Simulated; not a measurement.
YAs: all-electron results

```
Y As
1.0
     0.00000    2.89300    2.89300
     2.89300    0.00000    2.89300
     2.89300    2.89300    0.00000
Y As
1 1
Direct
  0.00000 0.00000 0.00000
  0.50000 0.50000 0.50000
```

Atom numbers follow the list: Y1, As2.

The cell is COD entry 9008767, as deposited and not checked against the literature; nothing was relaxed.

All numbers are computed: DFT, PBEsol, all-electron LAPW, scalar-relativistic; DFT, PBEsol, PAW with the program's default frozen-core files, scalar-relativistic.

For LAPW: a Γ-centred 12×12×12 k mesh, Fermi–Dirac smearing of 0.05 eV, basis error target 0.25 meV/atom, no spin polarisation. PAW takes a cutoff of 420 eV at this cell (files made with PBE, cores remade for this functional). The runs share mesh, smearing and spin set-up. Values come from LAPW unless marked.

| Item | Value |
| --- | --- |
| Pressure at this cell | -1.56 GPa |
| Band gap | none: bands cross the Fermi level, a metal |
| Density of states at the Fermi level (0.2 eV bin) | 0.20 states/eV per cell |
| Löwdin charges (with 0.04 e of the cell spilling out of the atomic basis, so their sizes and signs hang on that basis) | Y1 0.53, As2 -0.49 e |
| Bader charges (from the PAW run) | Y1 +1.68, As2 -1.68 e |
| Volume per atom | 24.21 Å³ |

Of two timed runs behind this (inputs of 2 atoms), the shorter took 15 s of wall time and the longer 41 s, on one thread of Arm Neoverse V1. Launch command: `dft run input.yaml --threads 1 --pin off --max-ram 3072MiB --backend cpu --events-out ev --progress --plain --runs-dir out`. The hosts were shared with other jobs. The program was a development build.
